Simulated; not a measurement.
# MnGe (P2_13): settings compared

Aim: see how the results for MnGe move with the level of theory and the settings. Levels: LDA, PBEsol. Tasks: relaxation of cell and atoms.

Everything below comes from runs of the program. Logs are shortened: lines on timing, memory, paths and dates and some standing lists are left out, and cuts for length are marked.

**1. The crystal as given**

It takes space group P2_13 (No. 198, cubic). The conventional cell has a = 4.725 Å, b = 4.725 Å, c = 4.725 Å, α = 90.00°, β = 90.00°, γ = 90.00°. Ge (site symmetry 3) is surrounded by 7 Mn at 2.41 to 2.65 Å. Mn (site symmetry 3) is surrounded by 7 Ge at 2.41 to 2.65 Å.

The cell is a database's computed one.

**2. Relaxation of cell and atoms, LDA, collinear spin, ferromagnetic start**

Input file input.yaml:

```yaml
crystal:
  lattice:
    - [4.72500306, 0.0, 0.0]
    - [0.0, 4.72500306, 0.0]
    - [0.0, 0.0, 4.72500306]
  atoms:
    - { symbol: Ge, position: [0.15763663, 0.15763663, 0.15763663] }
    - { symbol: Ge, position: [0.65763663, 0.34236337, 0.84236337] }
    - { symbol: Ge, position: [0.84236337, 0.65763663, 0.34236337] }
    - { symbol: Ge, position: [0.34236337, 0.84236337, 0.65763663] }
    - { symbol: Mn, position: [0.86288818, 0.86288818, 0.86288818], spin: 4.0 }
    - { symbol: Mn, position: [0.36288818, 0.63711182, 0.13711182], spin: 4.0 }
    - { symbol: Mn, position: [0.13711182, 0.36288818, 0.63711182], spin: 4.0 }
    - { symbol: Mn, position: [0.63711182, 0.13711182, 0.36288818], spin: 4.0 }
hamiltonian:
  xc: lda
  pseudopotentials: { kind: paw }
magnetization:
  spin_polarized: true
kpoints:
  mp_grid: { grid: [6, 6, 6] }
scf:
  occupations: { method: fermi_dirac, width: 0.05 }
output:
  forces: true
  stress: true
  eigenvalues: true
relax:
  f_tol: 0.01
  max_steps: 40
  cell: { stress_tol: 0.05 }
```

Potentials or basis: built-in PAW.

Launch:

```console
> dft run input.yaml --threads 4 --pin off --max-ram 11264MiB --backend cpu --events-out ev --progress --plain --runs-dir out
```

Log:

```text
Warning: RAYON_NUM_THREADS=4 ignored (pool sized by the plan → 4); use --threads N
Engine: dft, x86_64-unknown-linux-gnu
Pseudopotentials: kind: paw
Pseudopotential: Ge, paw, valence charge 14, recommended cutoff 420 eV (normal), Ge.paw
Pseudopotential: Mn, paw, valence charge 15, recommended cutoff 420 eV (normal), Mn.paw
Functional definition: SPW92
  exchange = slater_x
  correlation = pw_c
Crystal: 8 atoms, lattice volume = 105.489 Å³
Basis set: ecut = 420 eV, 2103 PW (Γ)
Bands: 80, of which v1, the nominal top of the filled ones, is band 58 counted from 1 (57 counted from 0)
Symmetry: 12 space group operations
Space group: P213 (ITA 198), of the structure as read, at distance tolerance 4.7e-5 Å
Magnetic group: BNS 198.9 (UNI 1511), of the structure as read, at distance tolerance 4.7e-5 Å
k-points: 24 of 216 (time reversal used)
Non-local potential: Ge, projectors of the file, l = 0: 2, l = 1: 2, l = 2: 3, l = 3: 1
Non-local potential: Mn, projectors of the file, l = 0: 3, l = 1: 2, l = 2: 3, l = 3: 1
PAW form: soft (Blöchl's): semilocal exchange-correlation on the pseudo side does not see the compensation charge
PAW frozen core: Ge, regenerated for the run's functional, and the local potential with it (the file was generated under x = pbe(κ = 0.804, μ = 0.2195149727645171), c = pbe(β = 0.06672455060314922))
PAW frozen core: Mn, regenerated for the run's functional, and the local potential with it (the file was generated under x = pbe(κ = 0.804, μ = 0.2195149727645171), c = pbe(β = 0.06672455060314922))
PAW one-centre angular grid: Ge, 590 points (default); XC on 64 Gauss nodes
PAW one-centre angular grid: Mn, 590 points (default); XC on 64 Gauss nodes
Initial density: superposition of atomic densities (chi_scale 0.1, normalization cell)
Starting moments: Σ|m| = 16 μB on 4 of 8 sites
Initial wavefunctions: pseudopotential atomic-orbital guess
Functional: x = slater, c = lda
iter 1 solved again at ethr=2.25e-3 eV; its pass at ethr=3.10e-3 eV (dr2=2.61e0 eV) is discarded
SCF iter   1: F=—  HF=-32222.845671 eV  |F-HF|=—  |Δ(HF+E_count)|=         —  Δρ=7.62e-2 (↑7.62e-2 ↓3.62e-2)  dr2=2.63e0  dr2_m=2.67e0  M=10.966 μB ∫|m|=12.776 μB  β_m=0.30  ethr=2.25e-3  ⟨swp⟩=1.4  Hψ=16807  notcnv=0
Mixer restart at iter 1: flushing history
preconditioner: auto → Kerker (q_TF=auto, 2.772 Å⁻¹)  [metal: Δε(μ)=0.030 eV  Ē_g=18.543 eV  σ=0.050 eV  W_gap=0.15  n_scr=32 (ndim 8)  ℏωp=33.1 eV  f_vac=0.000  D(μ)=5.19/eV (n_scr^D=56)]
spin=Collinear: Kerker preconditioning applied to the charge; magnetization (m = ρ↑ − ρ↓) channel mixes plain (no charge-response kernel on spin).
SCF iter   2: F=—  HF=-32223.150917 eV  |F-HF|=—  |Δ(HF+E_count)|=   3.05e-1  Δρ=4.23e-2 (↑4.23e-2 ↓3.90e-2)  dr2=5.94e-1  dr2_m=1.46e0  M=10.638 μB ∫|m|=12.528 μB  β_m=0.52  ethr=2.25e-3  ⟨swp⟩=2.0  Hψ=5298  notcnv=0
SCF iter   3: F=—  HF=-32226.893576 eV  |F-HF|=—  |Δ(HF+E_count)|=    3.74e0  Δρ=3.57e-2 (↑2.60e-2 ↓3.57e-2)  dr2=6.57e-1  dr2_m=8.59e-1  M=9.638 μB ∫|m|=11.563 μB  β_m=0.76  ethr=5.12e-4  ⟨swp⟩=2.4  Hψ=5817  notcnv=0  defer=459
SCF iter   4: F=—  HF=-32228.735871 eV  |F-HF|=—  |Δ(HF+E_count)|=    1.84e0  Δρ=2.17e-2 (↑1.58e-2 ↓2.17e-2)  dr2=2.91e-1  dr2_m=3.18e-1  M=8.366 μB ∫|m|=10.085 μB  β_m=0.61  ethr=5.12e-4  ⟨swp⟩=2.5  Hψ=5648  notcnv=0  defer=471
SCF iter   5: F=—  HF=-32228.963605 eV  |F-HF|=—  |Δ(HF+E_count)|=         —  Δρ=3.09e-2 (↑3.09e-2 ↓9.90e-3)  dr2=4.11e-1  dr2_m=3.87e-1  M=6.907 μB ∫|m|=7.988 μB  β_m=0.88  ethr=2.51e-4  ⟨swp⟩=2.6  Hψ=6182  notcnv=0  defer=479
Mixer restart at iter 5: flushing history
SCF iter   6: F=—  HF=-32229.052883 eV  |F-HF|=—  |Δ(HF+E_count)|=   8.93e-2  Δρ=1.44e-2 (↑1.44e-2 ↓3.80e-3)  dr2=9.19e-2  dr2_m=6.31e-2  M=7.400 μB ∫|m|=8.509 μB  β_m=0.74  ethr=2.51e-4  ⟨swp⟩=3.0  Hψ=7554  notcnv=0  defer=485
SCF iter   7: F=—  HF=-32228.982715 eV  |F-HF|=—  |Δ(HF+E_count)|=   7.02e-2  Δρ=6.84e-3 (↑6.84e-3 ↓7.99e-4)  dr2=5.42e-2  dr2_m=1.09e-2  M=7.115 μB ∫|m|=8.181 μB  β_m=0.70  ethr=7.92e-5  ⟨swp⟩=2.8  Hψ=7785  notcnv=0  defer=493
SCF iter   8: F=—  HF=-32228.974935 eV  |F-HF|=—  |Δ(HF+E_count)|=   7.78e-3  Δρ=5.70e-4 (↑5.67e-4 ↓5.70e-4)  dr2=2.56e-3  dr2_m=4.23e-6  M=7.215 μB ∫|m|=8.291 μB  β_m=0.85  ethr=4.68e-5  ⟨swp⟩=2.0  Hψ=4952  notcnv=0  defer=493
[... 124 lines left out ...]
SCF converged after 10 iterations
Magnetization: 3.8113 μB (59.9057 up, 56.0943 down)
Absolute magnetization: 4.3259 μB (∫|ρ↑−ρ↓|, with the PAW one-centre terms)
Spin contamination: 0.0502 ħ² per cell (⟨S²⟩ above its minimum at these occupations)
Per-site moments (μB) at R_I (Å): [(-0.03238840505230885, 0.9603333330934466), (-0.03238840505230967, 0.9603333330934468), (-0.03238840505230922, 0.9603333330934468), (-0.032388405052309485, 0.9603333330934468), (0.9590822722431582, 0.9603333330934466), (0.9590822722431581, 0.9603333330934468), (0.9590822722431582, 0.9603333330934468), (0.9590822722431581, 0.9603333330934468)]
Free energy (F): -32229.330258 eV
Harris-Foulkes:  -32229.330258 eV  (|F-HF|=7.28e-12)
Internal energy: -32229.273200 eV  (E = F + TS)
E sigma→0 (E₀):  -32229.301729 eV
Entropy (-TS):   -0.057058 eV (-7.132 meV/atom)
Fermi energy:    17.844953 eV
--- Per-component energies (eV) ---
  E_band       = -841.051482
  E_kinetic    = 1709.101635
  E_local      = -14021.247719  (includes V_loc(G=0)·N_el)
  E_nonlocal   = 2669.165566
  E_hartree    = 6068.914660
  E_xc         = -770.060411
  E_vxc        = -864.806667  (∫ρ·V_xc dr)
  E_paw        = -12738.776451  (= ΣΔE_a)
  E_vpaw       = -2471.094890  (= ΣTr[D̂ρ^β])
  E_aug_tail   = 0.000970  (compensation charges beyond the density's cutoff)
  E_ewald      = -15155.540568
  E_core_change = 9.169117  (= ΣΔE_core)
  E_smearing   = -0.057058  (= −TS)
  E_closure    = 0.000000  (closes the sum)
  Σ components = -32229.330258   (vs F -32229.330258, Δ=0.00e0)
--- Forces (eV/Å), atoms counted from 1 ---
  atom   1  Ge    -0.00000395    -0.00000395    -0.00000395
  atom   2  Ge    -0.00000395     0.00000395     0.00000395
  atom   3  Ge     0.00000395    -0.00000395     0.00000395
  atom   4  Ge     0.00000395     0.00000395    -0.00000395
  atom   5  Mn    -0.00014767    -0.00014767    -0.00014767
  atom   6  Mn    -0.00014767     0.00014767     0.00014767
  atom   7  Mn     0.00014767    -0.00014767     0.00014767
  atom   8  Mn     0.00014767     0.00014767    -0.00014767
  max |Σ_I F_I| component: 1.16e-16 eV/Å
--- Stress (GPa, compression-positive) ---
       -0.006141      -0.000000      -0.000000
       -0.000000      -0.006141      -0.000000
       -0.000000       0.000000      -0.006141
  P = ⅓ Tr σ = -0.0061 GPa (-0.061 kbar)
--- Band table (eV; the first three rows and the last of 48) ---
  k-point 0 ↑: bands = ["-60.9184", "-60.8955", "-60.8955", "-60.8955", "-30.1199", "-30.1199", "-30.1199", "-30.0780", "-30.0780", "-30.0780", "-30.0539", "-30.0539", "-30.0106", "-30.0106", "-30.0106", "-29.9862", "-6.7381", "-6.7381", "-6.7381", "-6.6977", "-6.6977", "-6.6977", "-6.6758", "-6.6758", "-6.6758", "-6.6539", "-6.6508", "-6.6508", "-6.6222", "-6.6222", "-6.6222", "-6.5974", "-6.5974", "-6.5911", "-6.5911", "-6.5911", "4.2010", "9.1705", "9.1705", "9.1705", "12.8947", "12.8947", "12.8947", "14.3432", "14.3432", "14.3432", "14.8059", "15.1677", "15.1677", "15.4048", "15.4048", "15.4048", "16.0863", "16.0863", "16.0863", "17.5693", "17.5693", "17.5693", "17.5936", "17.5936", "18.4199", "18.4199", "18.4199", "20.3285", "20.3285", "20.3285", "21.4582", "21.4582", "22.0924", "22.0924", "22.0924", "23.6190", "25.2294", "25.2294", "25.2294", "26.8962", "27.2878", "27.2878", "27.2878", "28.6451"]
  k-point 1 ↑: bands = ["-60.9172", "-60.8992", "-60.8952", "-60.8934", "-30.1331", "-30.1243", "-30.1037", "-30.0885", "-30.0823", "-30.0616", "-30.0520", "-30.0496", "-30.0129", "-30.0115", "-30.0113", "-29.9894", "-6.7412", "-6.7364", "-6.7364", "-6.6996", "-6.6971", "-6.6932", "-6.6825", "-6.6740", "-6.6672", "-6.6593", "-6.6522", "-6.6452", "-6.6302", "-6.6257", "-6.6196", "-6.6056", "-6.6023", "-6.6004", "-6.5809", "-6.5778", "4.3974", "8.1955", "9.2871", "9.8661", "12.2802", "13.0240", "13.4965", "13.6704", "13.9264", "14.7679", "15.1616", "15.1816", "15.3294", "15.3993", "15.4508", "15.4705", "15.9547", "16.0456", "16.2881", "17.3176", "17.3721", "17.5387", "17.6104", "17.8344", "18.2111", "18.3541", "18.8736", "19.8372", "20.1322", "20.4686", "20.7165", "21.6626", "22.3121", "22.4097", "22.4471", "24.2400", "24.3386", "25.7634", "25.9088", "26.0757", "26.2860", "27.0030", "27.3085", "28.6771"]
  k-point 2 ↑: bands = ["-60.9140", "-60.9041", "-60.8942", "-60.8927", "-30.1398", "-30.1329", "-30.0984", "-30.0903", "-30.0797", "-30.0527", "-30.0445", "-30.0410", "-30.0165", "-30.0138", "-30.0128", "-29.9984", "-6.7409", "-6.7336", "-6.7326", "-6.7116", "-6.6983", "-6.6845", "-6.6836", "-6.6749", "-6.6605", "-6.6566", "-6.6554", "-6.6382", "-6.6363", "-6.6312", "-6.6199", "-6.6150", "-6.6104", "-6.6090", "-6.5696", "-6.5676", "4.9730", "7.0185", "9.6136", "10.2345", "12.0468", "13.0832", "13.1527", "13.3840", "14.2404", "14.5516", "15.2603", "15.2725", "15.4116", "15.4996", "15.5718", "15.6594", "15.8473", "16.1979", "16.3259", "16.9186", "17.2895", "17.4172", "17.6724", "17.8324", "18.0727", "18.1830", "19.4418", "19.5837", "19.8336", "20.0017", "20.9103", "22.0440", "22.6393", "22.7136", "23.2575", "23.7048", "24.0231", "24.8849", "25.3395", "26.2753", "27.2011", "27.7521", "28.0488", "29.4355"]
  k-point 23 ↓: bands = ["-59.8498", "-59.8498", "-59.8498", "-59.8498", "-29.1943", "-29.1943", "-29.1943", "-29.1943", "-29.0101", "-29.0101", "-29.0101", "-29.0101", "-28.9217", "-28.9217", "-28.9217", "-28.9217", "-6.7238", "-6.7238", "-6.7238", "-6.7238", "-6.7184", "-6.7184", "-6.7184", "-6.7184", "-6.6540", "-6.6540", "-6.6540", "-6.6540", "-6.6308", "-6.6308", "-6.6308", "-6.6308", "-6.6037", "-6.6037", "-6.6037", "-6.6037", "8.0487", "8.0487", "8.0487", "8.0487", "11.6372", "11.6372", "11.6372", "11.6372", "15.8883", "15.8883", "15.8883", "15.8883", "15.9630", "15.9630", "15.9630", "15.9630", "17.9046", "17.9046", "17.9046", "17.9046", "18.1040", "18.1040", "18.1040", "18.1040", "18.9868", "18.9868", "18.9868", "18.9868", "22.7539", "22.7539", "22.7539", "22.7539", "24.0573", "24.0573", "24.0573", "24.0573", "26.9249", "26.9249", "26.9249", "26.9249", "28.8856", "28.8856", "28.8856", "28.8856"]
--- Relaxed structure (6 steps of the walk, 5 accepted, 1 SCFs on fresh bases) ---
  F+E_penalty+E_count = -32229.33025769 eV   max|allowed force component| = 1.477e-4 eV/Å   (the final SCF, on the basis selected at the relaxed cell)
  cell:  # Å, volume = 96.7658 Å³
    - [4.591000511871856, 7.703719777548942e-34, -1.4123486258839727e-33]
    - [2.0543252740130515e-33, 4.591000511871856, 1.0271626370065257e-33]
    - [-1.2839532962581571e-33, 1.0271626370065257e-33, 4.591000511871856]
  atoms:
    - { symbol: Ge, position: [0.15715100772981744, 0.15715100772981744, 0.15715100772981744] }
    - { symbol: Ge, position: [0.6571510077298176, 0.3428489922701827, 0.8428489922701826] }
    - { symbol: Ge, position: [0.8428489922701826, 0.6571510077298176, 0.3428489922701827] }
    - { symbol: Ge, position: [0.3428489922701827, 0.8428489922701826, 0.6571510077298176] }
    - { symbol: Mn, position: [0.864378642004928, 0.864378642004928, 0.864378642004928] }
    - { symbol: Mn, position: [0.364378642004928, 0.6356213579950722, 0.13562135799507208] }
    - { symbol: Mn, position: [0.13562135799507208, 0.364378642004928, 0.6356213579950722] }
    - { symbol: Mn, position: [0.6356213579950722, 0.13562135799507208, 0.364378642004928] }
```

It took 3 min on 4 threads of Intel Xeon at 2.50GHz (Skylake/Cascade Lake), shared host; peak memory 0.74 GiB.

Results:

```
Free energy                            : -32229.3303 eV
Relaxed volume                         : 12.10 Å³/atom
Relaxed cell                           : a = 4.591 Å, b = 4.591 Å, c = 4.591 Å, α = 90.00°, β = 90.00°, γ = 90.00°
Space group after relaxing (to 0.05 Å) : P2_13 (No. 198)
Energy gained by relaxing              : 44.4 meV/atom
Ionic steps                            : 6
Pressure after relaxing                : 0.0 GPa
Band gap on the k mesh                 : none (metal or under the smearing width)
Net moment                             : 3.81 μB per cell
Absolute moment                        : 4.33 μB per cell
Site moments                           : Ge -0.03; Mn +0.96 μB
```

Step by step:
```csv
step,energy change (eV),largest force (eV/Å),volume (Å³)
1,0.0000,0.1625,105.49
2,-0.2821,0.3589,99.72
3,-0.3569,0.0693,97.10
4,-0.3584,0.0065,96.72
5,-0.3584,0.0001,96.77
6,-0.3556,0.0003,96.77
```

Final structure:
```yaml
crystal:
  lattice:
    - [4.59100, 0.00000, 0.00000]
    - [0.00000, 4.59100, 0.00000]
    - [0.00000, 0.00000, 4.59100]
  atoms:
    - { symbol: Ge, position: [0.15715, 0.15715, 0.15715] }
    - { symbol: Ge, position: [0.65715, 0.34285, 0.84285] }
    - { symbol: Ge, position: [0.84285, 0.65715, 0.34285] }
    - { symbol: Ge, position: [0.34285, 0.84285, 0.65715] }
    - { symbol: Mn, position: [0.86438, 0.86438, 0.86438] }
    - { symbol: Mn, position: [0.36438, 0.63562, 0.13562] }
    - { symbol: Mn, position: [0.13562, 0.36438, 0.63562] }
    - { symbol: Mn, position: [0.63562, 0.13562, 0.36438] }
```

Caveat: the plane-wave basis is chosen anew once the cell has moved, so the energies of steps on either side of that aren't comparable; the PAW data sets come from PBE, with cores solved anew for the run's functional, which leaves a small shift of forces and pressure.

(Continued in part 2 of 2.)
